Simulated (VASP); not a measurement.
HfS2, 3 atoms in the cell. Symmetry: P-3m1, No. 164, trigonal system. Conventional cell: a = 3.640 Å, b = 3.640 Å, c = 6.056 Å, α = 90.00°, β = 90.00°, γ = 120.00°. Hf (site symmetry -3m) has 6 S at 2.54 Å as nearest neighbours. S (site symmetry 3m) is surrounded by 3 Hf at 2.54 Å. The cell is a database's computed one.

| Property | Result |
| --- | --- |
| Program | VASP 6.6.1 |
| Task | single point |
| Functional | PBE |
| Potentials or basis | VASP PAW PBE potentials, release 64 (Hf_pv, S) |
| Cutoff | 520 eV |
| k mesh | 8 × 8 × 5 |
| Occupations | fermi-dirac, width 0.05 eV |
| Spin | no spin polarisation |
| Further INCAR settings | ALGO = Normal; EDIFF = 1e-07; NBANDS = 18 |

Potentials or basis: VASP PAW PBE potentials, release 64 (Hf_pv, S).

Command:

```console
$ cat potpaw_PBE.64/Hf_pv/POTCAR potpaw_PBE.64/S/POTCAR > POTCAR
$ mpirun -np 1 vasp_std > vasp.out
```

Hardware: 1 thread of Intel(R) Xeon(R) Platinum 8559C (Emerald Rapids), with other jobs on the host.

Problem. How long does it take, and how much memory?

Solution. It took 27 s on 1 thread of Intel(R) Xeon(R) Platinum 8559C (Emerald Rapids), on a shared host, peak memory 0.2 GiB. Counts: scf iterations 15, k points 40.
